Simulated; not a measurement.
## SrAlSiH: where the heat goes in a short trajectory

These are results of DFT PBEsol, scalar-relativistic, plane waves, PAW, not measurements. Settings: plane waves to 420 eV, k-mesh 2×2×2 (shifted by 0.5, 0.5, 0.5 steps), Fermi–Dirac smearing 0.039 eV. The mesh is coarse. No spin polarisation.

16 atoms start on the lattice sites below (V = 310.7 Å³, 1.01 times the source cell's; static pressure -2.32 GPa, largest force component 0.12 eV/Å) with velocities drawn for 450 K; Langevin thermostat aiming at the same temperature, fixed cell, 67 steps of 0.5 fs.

```xyz
16
Lattice="4.2434 0.0000 -4.9813 4.2434 0.0000 4.9813 0.0000 -7.3499 0.0000" Properties=species:S:1:pos:R:3 pbc="T T T"
Sr    6.3652   -3.6749    0.0009
Sr    4.2434    0.0000    0.0009
Sr    2.1217   -3.6749    0.0009
Sr    4.2434    0.0000   -4.9804
Al    4.2434   -2.4500    2.2935
Al    2.1217   -6.1249    2.2935
Al    4.2434   -2.4500   -2.6878
Al    6.3652   -6.1249    2.2935
Si    6.3652   -1.2250   -2.2180
Si    4.2434   -4.8999   -2.2180
Si    2.1217   -1.2250   -2.2180
Si    4.2434   -4.8999    2.7633
H     4.2434   -2.4500    0.5363
H     2.1217   -6.1249    0.5363
H     4.2434   -2.4500   -4.4450
H     6.3652   -6.1249    0.5363
```

| t (fs) | T (K) | kinetic energy (meV/atom) | potential energy over the first frame (meV/atom) | P with the kinetic part (GPa) |
| --- | --- | --- | --- | --- |
| 0.0 | 422 | 54.5 | 0.0 | -2.02 |
| 2.0 | 417 | 54.0 | 1.7 | -2.03 |
| 4.0 | 342 | 44.2 | 5.2 | -2.04 |
| 6.0 | 313 | 40.5 | 8.6 | -2.06 |
| 8.0 | 319 | 41.2 | 12.9 | -2.03 |
| 10.0 | 342 | 44.3 | 18.5 | -1.93 |
| 12.0 | 325 | 42.0 | 24.3 | -1.81 |
| 14.0 | 324 | 41.8 | 28.8 | -1.68 |
| 16.0 | 319 | 41.3 | 32.3 | -1.54 |
| 18.0 | 326 | 42.2 | 35.7 | -1.40 |
| 20.0 | 330 | 42.7 | 38.4 | -1.30 |
| 22.0 | 304 | 39.3 | 39.0 | -1.26 |
| 24.0 | 420 | 54.3 | 37.5 | -1.24 |
| 26.0 | 424 | 54.8 | 36.2 | -1.38 |
| 28.0 | 415 | 53.6 | 36.8 | -1.52 |
| 30.0 | 418 | 54.0 | 38.1 | -1.62 |
| 32.0 | 385 | 49.7 | 39.7 | -1.70 |

T counts 3N degrees of freedom. Means over every step of the second half, not only the rows shown: T = 379 K, kinetic energy 49.0 meV/atom, potential energy 37.7 meV/atom, P = -1.44 GPa.

Question: Does the potential energy follow equipartition for harmonic vibrations?

Answer: In a harmonic crystal each vibration holds as much potential as kinetic energy on average; T is counted on all 3N degrees of freedom here, and the thermostat also drives the centre of mass, which has no potential energy, so the share is (N − 1)/N of the kinetic energy, 46.0 meV/atom. The run has 37.7, a ratio of 0.82. That is near one, as for a crystal vibrating about its sites. So short a run gives a rough mean. T is still well under the temperature that the thermostat aims for.

Question: Split the rise of pressure into the kinetic part and the rest. Can a thermal Grüneisen parameter be estimated?

Answer: The program counts the kinetic part as N k_B T/V = 0.27 GPa. The pressure lies 0.87 GPa over the static one in all, so the forces add 0.61 GPa. For a harmonic mode with ω ∝ V^(−γ) and an amplitude that scales with the cell, the forces add (2γ − 2/3)U/V, which needs no equipartition; when U equals the kinetic energy K, this and the kinetic part 2K/(3V) sum to the Mie–Grüneisen γE_th/V. With U = N × 37.7 meV, γ = 1/3 + V ΔP_forces/(2U) = 1.30, for harmonic vibrations a mean over the modes weighted by their potential energy, for uniform scaling of the cell (in a layered or otherwise anisotropic crystal this differs from γ under hydrostatic pressure). Most solids fall between 1 and 3, and tetrahedral, framework and layered ones often lower; anharmonic motion and pressure swings in a cell of 16 atoms make this value uncertain by tenths or more. The mean pressure differs by 0.3 GPa between the two halves of this window, worth 0.4 in γ, so slow motion isn't averaged out and the value is a rough guess.

Wall-clock times with 16 atoms in the input: PBEsol single point, 1.9 s; PBEsol dynamics run, 72 s. They ran on 4 threads (processor not recorded). Launch command: `dft run input.yaml --threads 4 --pin off --max-ram 5120MiB --backend cpu --events-out ev --progress --plain --runs-dir out`. Each time covers all that its run computed. The program was a development build.
